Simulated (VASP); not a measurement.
Set up this calculation in VASP 6.6.1, as the native input.

* Task: single point
* Functional: PBE
* Potentials or basis: VASP PAW PBE potentials, release 64 (H, Br)
* Cutoff: 520 eV
* k mesh: 8 × 8 × 8
* Occupations: fermi-dirac, width 0.02 eV
* Spin: no spin polarisation
* Dipole correction: no
* Further INCAR settings: ALGO = Fast; EDIFF = 1e-07; NBANDS = 11

The structure of HBr lies in POSCAR:

```
HBr
1.0
    0.0000000000      2.8200000000      3.0315000000
    2.7775000000      0.0000000000      3.0315000000
    2.7775000000      2.8200000000      0.0000000000
H Br
1 1
Direct
    0.0000000000      0.0000000000      0.0000000000
    0.5000000000      0.5000000000      0.5000000000
```

The input as run:

INCAR

```
SYSTEM = HBr
PREC = Accurate ; ENCUT = 520
EDIFF = 1E-7 ; ISMEAR = -1
SIGMA = 0.02 ; LREAL = .FALSE.
LASPH = .TRUE. ; NELM = 100
ALGO = Fast ; ISIF = 2
LWAVE = .FALSE. ; LCHARG = .TRUE.
GGA = PE ; LELF = .TRUE.
LVHAR = .TRUE. ; NBANDS = 11
```

KPOINTS

```
regular mesh
0
G
  8 8 8
  0 0 0
```

Potentials or basis: VASP PAW PBE potentials, release 64 (H, Br).

Launch:

```bash
$ cat potpaw_PBE.64/H/POTCAR potpaw_PBE.64/Br/POTCAR > POTCAR
$ mpirun -np 1 vasp_std > vasp.out
```

It gave:

```
Pressure               : -7.1 GPa
Band gap on the k mesh : none (metal or under the smearing width)
```

Run time: 38 s on 1 thread of Intel(R) Xeon(R) Platinum 8488C (Sapphire Rapids), with other jobs on the host, peak memory 0.2 GiB.
